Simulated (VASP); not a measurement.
HgTe: relaxation of the atoms with BLYP

HgTe:

```xyz
2
Lattice="4.4972 0.0000 0.0000 2.2486 3.8947 0.0000 2.2486 1.2982 3.6719" Properties=species:S:1:pos:R:3 pbc="T T T"
Hg    8.8914    5.1144    3.6390
Te    4.5679    2.5180    1.7965
```

The cell isn't the ideal one: atoms moved at random, drawn with an rms of 0.15 Å.

```yaml
Program: VASP 6.6.1
Task: relaxation of the atoms
Functional: BLYP
Potentials_or_basis: VASP PAW PBE potentials, release 64 (Hg, Te)
Cutoff: 520 eV
k_mesh: 7 × 7 × 7
Occupations: gaussian, width 0.05 eV
Spin: no spin polarisation
Optimiser: BFGS
Further_INCAR_settings: ALGO = Normal; EDIFF = 1.00e-06
```

| Item | Value |
| --- | --- |
| Energy gained by relaxing | 7.7 meV/atom |
| Ionic steps | 3 |
| Pressure after relaxing | 0.0 GPa |
| Largest force after relaxing | 0.009 eV/Å |
| Band gap on the k mesh | none (metal or under the smearing width) |

Forces in eV/Å, atoms in the order of the input:
```
Hg   0.009 -0.001  0.001
Te  -0.009  0.001 -0.001
```

Step by step:
```
step  energy change (eV)  largest force (eV/Å)  pressure (GPa)
   1              0.0000                0.1793            0.28
   2             -0.0009                0.1737            0.26
   3             -0.0154                0.0090           -0.05
```

Final structure:
```
CELL_PARAMETERS angstrom
4.49720 0.00000 0.00000
2.24860 3.89469 0.00000
2.24860 1.29823 3.67195
ATOMIC_POSITIONS crystal
Hg 0.00873 0.98329 0.99007
Te 0.51083 0.48296 0.49021
```

Levels at points of the mesh, in eV from the Fermi level:
| k point | band 5 | band 6 | band 7 | band 8 | band 9 | band 10 | band 11 | band 12 | band 13 |
| --- | --- | --- | --- | --- | --- | --- | --- | --- | --- |
| (0.00, 0.00, 0.00) | -6.28 | -6.28 | -1.46 | -0.57 | -0.57 | -0.57 | 7.41 | 7.41 | 7.41 |

Wall time 11 min on 1 thread of AMD EPYC 7R43 64-Core Processor (Zen 3), with other jobs on the host, peak memory 0.29 GiB.

Caveat: the PAW data sets were made with another functional, which shifts forces and pressure a little. Spin-orbit coupling is left out, which matters for the levels of Hg, Te.
